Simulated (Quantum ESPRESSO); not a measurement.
Runs of Quantum ESPRESSO 7.5 on MoW. Symmetry: Cmmm, No. 65, orthorhombic system. Conventional cell: a = 3.159 Å, b = 4.469 Å, c = 4.487 Å, α = 90.00°, β = 90.00°, γ = 90.00°. Around W (site symmetry mmm) lie 4 W at 2.74 Å and 4 Mo at 2.74 Å. Mo (site symmetry mmm) has 4 Mo at 2.74 Å and 4 W at 2.74 Å as nearest neighbours. The cell comes from a database or a generator and needn't be the stable form of this composition.

```tsv
task	level	potentials or basis	cell	form of the LDA correlation	gap on the mesh (eV)	pressure (GPa)	V0 of scaled cells (Å³/atom)	B0 (GPa)
equation of state	LDA	GBRV 1.5 LDA	as given	PZ81	-	-	15.26	313
single point	PBEsol	GBRV 1.5 PBEsol	as given	-	none	-5.8	-	-
equation of state	PBEsol	GBRV 1.5 PBEsol	as given	-	-	-	(a)	302
band structure	PBEsol	GBRV 1.5 PBEsol	as given	-	none	-5.8	-	-
single point	PBEsol	GBRV 1.5 PBEsol	atoms moved at random, drawn with an rms of 0.05 Å	-	none	-5.6	-	-
```

Alike in all rows: no spin polarisation; k mesh 10 × 10 × 6; cutoff (eV) 762; smearing fermi-dirac 0.05 eV.

Problem. Estimate the missing entries.

Solution. (a) 15.52.

Caveats: the cell was scaled at fixed shape and fractional positions, which overstates the stiffness of a crystal with free parameters, most of all of layers and chains (some runs); spin-orbit coupling is left out, which moves the levels of the heavy elements (some runs).

A k mesh can miss the band edges, and the runs leave out spin-orbit coupling on Mo, W.

A gap of «none» marks a metal or a gap under the smearing width.

Wall times with 2 atoms in the input: PBEsol band structure, 48 s; PBEsol single point (2 runs), 34 to 77 s each; LDA equation of state, 3.4 min; PBEsol equation of state, 3.6 min. They ran on 2 MPI ranks of Arm Neoverse V2. Launch command of the longest: `OMP_NUM_THREADS=1 mpirun -n 2 pw.x -nk 2 -in pw.in > pw.out`. Each time covers all that its run computed. The hosts were shared, so the times are rough.
